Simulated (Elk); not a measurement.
## How settings move the results for Se

```
CELL_PARAMETERS angstrom
2.81056 0.00000 0.00000
0.00000 2.81056 0.00000
0.00000 0.00000 2.81056
ATOMIC_POSITIONS crystal
Se 0.00000 0.00000 0.00000
```

The cell is the one relaxed in the Materials Project (mp-7755), not relaxed further here; entries there can be hypothetical.

Sphere radii of the base run: Se 2.40 bohr.

Level of theory: DFT, PBE, all-electron APW+lo, Dirac cores, scalar-relativistic bands in Elk 11.2.3 with local patches.

Numerical set-up: a Γ-centred 10×10×10 k mesh, Fermi–Dirac smearing of 0.0816 eV, R·Kmax = 8 on the mean sphere radius, lmax = 10, no spin polarisation; no run of a second program bears this one out, and levels, gaps and moments can depend on Elk's basis and start. One setting is then changed at a time.

```json
{"smearing": "Fermi–Dirac 0.0816 eV (base)", "free energy less the base's (meV/atom)": "0.0", "Se 1s below the Fermi level (eV)": "12496.66", "charge in the sphere of Se (e)": "32.290", "loops": "16", "basis size at Γ": "101"}
{"smearing": "Fermi–Dirac 0.272 eV", "free energy less the base's (meV/atom)": "-55.4", "Se 1s below the Fermi level (eV)": "12496.60", "charge in the sphere of Se (e)": "32.291", "loops": "16", "basis size at Γ": "101"}
{"smearing": "Fermi–Dirac 0.00544 eV", "free energy less the base's (meV/atom)": "8.2", "Se 1s below the Fermi level (eV)": "12496.71", "charge in the sphere of Se (e)": "32.290", "loops": "16", "basis size at Γ": "101"}
```

Timing: 3 timed runs behind this took 11 to 28 s of wall time each, on one thread of Arm Neoverse N1 (where recorded). Launch command of the longest: `OMP_NUM_THREADS=1 elk`. Some hosts were shared with other jobs.
